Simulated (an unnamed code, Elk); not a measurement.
# Core levels of K

```yaml
crystal:
  lattice:
    - [0.00000, 3.39187, 3.39187]
    - [3.39187, 0.00000, 3.39187]
    - [3.39187, 3.39187, 0.00000]
  atoms:
    - { symbol: K, position: [0.00000, 0.00000, 0.00000] }
```

The cell is the one relaxed in the Materials Project (mp-10157), not relaxed further here; entries there can be hypothetical.

Level of theory: Elk 11.2.3 with local patches, DFT, PBE, all-electron APW+lo, Dirac cores, scalar-relativistic bands.

Sampling and basis: a Γ-centred 7×7×7 k mesh, Fermi–Dirac smearing of 0.0816 eV, R·Kmax = 8 on the mean sphere radius, lmax = 10, no spin polarisation; local orbitals for empty d or f shells were added to the species files; the unnamed code's LAPW agrees with Elk's plain run of this crystal in finding no gap (where the two part, Elk's levels and gaps are left out).

Levels are Kohn–Sham eigenvalues in eV below the Fermi level. Cores are solved by the Dirac equation on point nuclei, without Breit or QED terms; the bands are scalar-relativistic. These are initial-state values: measured binding energies are usually larger (except deep s levels of the heaviest atoms), while splittings and shifts carry over better.

K (sphere radius 2.40 bohr, 17.57 e inside): 1s 3518.7, 2s 350.19, 2p1/2 278.83, 2p3/2 275.94

Problem. What are the spin–orbit splittings of the core shells of K?

Solution. 2p 2.9 eV.

Wall times: unnamed code, 3.3 s on one thread (processor not recorded). The unnamed code was a development build.
